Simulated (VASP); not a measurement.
SnSb:

```xyz
2
Lattice="0.0000 3.0952 3.0952 3.0952 0.0000 3.0952 3.0952 3.0952 0.0000" Properties=species:S:1:pos:R:3 pbc="T T T"
Sn    0.0000    0.0000    0.0000
Sb    3.0952    3.0952    3.0952
```

Measurements of this composition are mostly on another form, of space group No. 166.

* Program: VASP 6.6.1
* Task: relaxation of cell and atoms
* Functional: LDA
* Potentials or basis: VASP PAW LDA potentials, release 64 (Sn_d, Sb)
* Cutoff: 600 eV
* k mesh: 12 × 12 × 12
* Occupations: gaussian, width 0.1 eV
* Spin: no spin polarisation

At the start: pressure -3.9 GPa; volume 29.65 Å³/atom.

Where does the relaxation end?

Over 3 steps the energy falls by 26.4 meV/atom and the volume is 27.60 Å³/atom (-6.9 %); space group Fm-3m (No. 225, to 0.05 Å).

The path:
```tsv
step	energy change (eV)	largest force (eV/Å)	pressure (GPa)	volume (Å³)
1	0.0000	0.0000	-3.85	59.30
2	-0.0402	0.0000	2.31	53.39
3	-0.0527	0.0000	-0.02	55.21
```

Final structure:
```xyz
2
Lattice="0.0000 3.0222 3.0222 3.0222 0.0000 3.0222 3.0222 3.0222 0.0000" Properties=species:S:1:pos:R:3 pbc="T T T"
Sn    0.0000    0.0000    0.0000
Sb    3.0222    3.0222    3.0222
```

Timing: the LDA cell relaxation behind this (2 atoms in its input) took 89 s of wall time on one MPI rank of AMD EPYC 9R14 (Zen 4). Launch command: `mpirun -np 1 vasp_std > vasp.out`. The host was shared, so the time is rough.
